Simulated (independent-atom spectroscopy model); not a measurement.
K₂AgSb: X-ray fluorescence

Material: K₂AgSb, density 3.762 g/cm³ (from a cell in the Crystallography Open Database). Simulated primary fluorescence of a thick homogeneous sample (Sherman equation, xraylib cascade cross sections); no secondary enhancement or detector response. Only a fixed set of main lines is modelled (Kα, Kβ; from Sc Lℓ, Lη, Lα, Lβ1-4,6,15, Lγ1-3; from Gd Mα and Mβ, which are rough), and Siegbahn partners within 80 eV are merged at their weighted mean. Lines under 1 keV or 0.3 % are left out.

Conditions: 40 keV photons, incidence 45°, take-off 45° from the surface.

```tsv
energy (keV)	assignment	relative intensity	depth (μm)
2.984	Ag Lα1,2	0.42	3.6
3.604	Sb Lα1,2	0.53	2.6
21.990	Ag Kα2	52.0	66
22.163	Ag Kα1	99.2	67
24.932	Ag Kβ1,3	31.2	77
25.456	Ag Kβ2	5.4	79
26.111	Sb Kα2	52.8	49
26.359	Sb Kα1	100.0	50
29.710	Sb Kβ1,3	33.9	59
30.393	Sb Kβ2	6.8	61
```

The depth is the 1/e sampling depth of each line in this geometry.

Question: How do the shares of the listed intensity compare with the atomic fractions?

Answer: Sb: 50.8 % of the intensity, 25.0 % of the atoms; Ag: 49.2 % of the intensity, 25.0 % of the atoms. Excitation, fluorescence yield and absorption in the matrix differ from line to line. No peak is listed for K (not excited, outside the range or under the cut).
